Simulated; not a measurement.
Varying the input for SrCd

The reference input for the program (plane-wave DFT with PAW):

```yaml
crystal:
  lattice:
    - [4.003, 0.0, 0.0]
    - [0.0, 4.003, 0.0]
    - [0.0, 0.0, 4.003]
  atoms:
    - { symbol: Sr, position: [0.5, 0.5, 0.5] }
    - { symbol: Cd, position: [0.0, 0.0, 0.0] }
basis:
  ecutwfc: 420
kpoints:
  mp_grid: { grid: [4, 4, 4] }
hamiltonian:
  xc: pbe
scf:
  occupations: { method: gaussian, width: 0.1 }
output:
  forces: true
  stress: true
  eigenvalues: true
```

Command:

```bash
dft run input.yaml --threads 1 --pin off --max-ram 1331MiB --backend cpu --events-out ev --progress --plain --runs-dir out
```

The run converges in 6 SCF iterations on 10 irreducible k-points: pressure 1.90 GPa, no gap.

These settings were drawn at random to show what each does; none of the numbers is a converged property of the crystal. Each trial's input is given as a difference from the reference's; energies are extrapolated to zero smearing where there is one, and pressure is positive in compression.

Question: Trial 1:

```diff
 crystal:
   atoms:
-    - { symbol: Cd, position: [0.0, 0.0, 0.0] }
+    - { symbol: Cd, position: [0.0, 0.0, 0.0], spin: 4.0 }
-basis:
-  ecutwfc: 420
+basis: {}
 kpoints:
-  mp_grid: { grid: [4, 4, 4] }
+  mp_grid: { kspacing: 0.68 }
 hamiltonian:
+  pseudopotentials: { kind: nc }
 scf:
+  lower_state_search: "off"
 output:
+  populations: true
+magnetization:
+  spin_polarized: true
```

What does the program give?

Answer: The run converges in 15 SCF iterations on 4 irreducible k-points: at 1071 eV, the cutoff that these potentials take when none is typed, pressure 1.46 GPa, no gap, cell moment 0.59 μB.

Question: Trial 2:

```diff
 hamiltonian:
+  dispersion: rvv10
 scf:
+  max_iter: 100
```

What happens?

Answer: The program refuses the input:

```text
Error: inconsistent input (hamiltonian.dispersion, hamiltonian.xc): `dispersion: rvv10` has no transferable b for PBE exchange — Sabatini et al. (2013) fitted b=6.3 to rPW86, and the PBE refits of Peng & Perdew (2017) are task-dependent (b=6.6 S22 / b=10.0 layered). Use `xc: {exchange: rpw86 …
```

Question: Trial 3:

```diff
 kpoints:
-  mp_grid: { grid: [4, 4, 4] }
+  mp_grid: { grid: [1, 1, 1] }
```

What does the program give?

Answer: The run converges in 8 SCF iterations on 1 irreducible k-point: energy 426 meV per atom above the reference, pressure -4.72 GPa, no gap.

Question: Trial 4:

```diff
 crystal:
   lattice:
-    - [4.003, 0.0, 0.0]
-    - [0.0, 4.003, 0.0]
-    - [0.0, 0.0, 4.003]
+    - [0.0, 4.003, 0.0]
+    - [4.003, 0.0, 0.0]
+    - [0.0, 0.0, 4.003]
 kpoints:
-  mp_grid: { grid: [4, 4, 4] }
+  mp_grid: { kspacing: 1.1 }
 scf:
+  n_extra_bands: 5
+  convergence: { dr2_threshold: "1e-13 eV" }
+  max_iter: 88
+magnetization:
+  spin_polarized: true
+  noncollinear: true
```

How does this run end?

Answer: The program refuses the input:

```text
Error: inconsistent input (magnetization.noncollinear, magnetization.spin_polarized): are mutually exclusive — non-collinear runs carry the full vector magnetisation; drop spin_polarized
```

Next try, with these keys changed back:

```diff
-magnetization:
-  spin_polarized: true
-  noncollinear: true
```

The run converges in 10 SCF iterations on 4 irreducible k-points: energy 131 meV per atom below the reference, pressure 0.78 GPa, no gap.

Question: Trial 5 (strained):

```diff
 crystal:
   lattice:
-    - [4.003, 0.0, 0.0]
-    - [0.0, 4.003, 0.0]
-    - [0.0, 0.0, 4.003]
+    - [4.0289378241, 0.1472099566, 0.1026416691]
+    - [0.1472099566, 3.9324277581, 0.1555317888]
+    - [0.1026416691, 0.1555317888, 3.8958641297]
 kpoints:
-  mp_grid: { grid: [4, 4, 4] }
+  mp_grid: { grid: [5, 5, 1] }
 scf:
+  convergence: { dr2_threshold: "1e-3 eV" }
```

What does the program give?

Answer: The run converges in 6 SCF iterations on 13 irreducible k-points: energy 517 meV per atom below the reference, pressure 4.68 GPa, no gap. It warns that the SCF threshold is loose for the forces; that the SCF threshold is loose for the stress.

Question: Trial 6:

```diff
 hamiltonian:
+  dispersion: d3bj
 scf:
+  mixing: { preconditioner: tf }
+  max_iter: 93
```

How does this run end?

Answer: The program refuses the input:

```text
Error: YAML parse error: error: line 18 column 29: unknown variant `tf`, expected one of auto, none, kerker, kerker_dos, resta, local_kerker, ldos
```

Next try, with these keys changed back:

```diff
 scf:
-  mixing: { preconditioner: tf }
```

The run converges in 6 SCF iterations on 10 irreducible k-points: pressure 0.34 GPa, no gap.

Question: Trial 7:

```diff
 basis:
-  ecutwfc: 420
+  ecutwfc: "13 Ha"
 scf:
+  max_iter: 60
```

How does this run end?

Answer: The run converges in 6 SCF iterations on 10 irreducible k-points: energy 1.83 meV per atom above the reference, pressure 1.90 GPa, no gap. It warns that the cutoff lies under the recommended one, 420 eV for these potentials.

Question: Trial 8 (volume scaled):

```diff
 crystal:
   lattice:
-    - [4.003, 0.0, 0.0]
-    - [0.0, 4.003, 0.0]
-    - [0.0, 0.0, 4.003]
+    - [3.880535991, 0.0, 0.0]
+    - [0.0, 3.880535991, 0.0]
+    - [0.0, 0.0, 3.880535991]
-basis:
-  ecutwfc: 420
+basis: {}
 hamiltonian:
+  pseudopotentials: { kind: nc }
 scf:
-  occupations: { method: gaussian, width: 0.1 }
+  occupations: { method: fermi_dirac, width: "300 K" }
```

How does this run end?

Answer: The run converges in 7 SCF iterations on 10 irreducible k-points: at 1071 eV, the cutoff that these potentials take when none is typed, pressure 5.55 GPa, no gap.

Question: Trial 9 (origin moved):

```diff
 crystal:
   atoms:
-    - { symbol: Sr, position: [0.5, 0.5, 0.5] }
-    - { symbol: Cd, position: [0.0, 0.0, 0.0] }
+    - { symbol: Sr, position: [1.455, 1.062, 1.346] }
+    - { symbol: Cd, position: [0.955, 0.562, 0.846] }
 kpoints:
-  mp_grid: { grid: [4, 4, 4] }
+  mp_grid: { grid: [2, 2, 2] }
 hamiltonian:
+  hubbard: { sites: [{ species: Cd, l: d, u_eff: 2.5 }] }
```

What happens?

Answer: The run converges in 7 SCF iterations on 4 irreducible k-points: pressure 0.88 GPa, no gap. It warns that the count of filled bands differs between k-points. Under a U the state reached may not be the lowest.

Question: Trial 10:

```diff
-basis:
-  ecutwfc: 420
+basis: {}
 hamiltonian:
+  pseudopotentials: { kind: nc }
```

How does this run end?

Answer: The run converges in 7 SCF iterations on 10 irreducible k-points: at 1071 eV, the cutoff that these potentials take when none is typed, pressure 1.90 GPa, no gap.

Wall times with 2 atoms in the input, where recorded: PBE+D3(BJ) single point, 1.8 s; PBE single point (8 runs), 1 to 9.4 s each; PBE+U single point, 3.2 s. They ran on one thread (processor not recorded). This isn't a like-for-like benchmark. The program was a development build.
